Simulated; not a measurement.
Theory: DFT PBE, scalar-relativistic, plane waves, PAW.

Cutoff 420 eV; k points 10×10×10 on the computed 4-atom cell (Γ-centred); Gaussian smearing, width 0.10 eV; no spin polarisation.

Structure with the computed forces (eV/Å) in the last three columns:

```xyz
4
Lattice="-0.0001 3.1644 3.2155 3.1860 -0.0182 3.2337 3.1958 3.1923 -0.0280" Properties=species:S:1:pos:R:3:forces:R:3 pbc="T T T" pressure_GPa=3.47
Li    1.6064    1.5902    1.6162   -0.0060   -0.0440   -0.0140
Li    4.7722    4.7843    4.7860    0.0380   -0.1330    0.1250
Li    3.1872    3.1417    3.2142    0.0110    0.0920   -0.0160
In    0.0067   -0.0084    0.0155   -0.0430    0.0840   -0.0940
```

Stress tensor (GPa, compression positive):

```
 3.55 -0.24  0.19
-0.24  3.52  0.35
 0.19  0.35  3.33
```

The PBE single point behind this (4 atoms in its input) took 86 s of wall time on one thread (processor not recorded). The program was a development build.
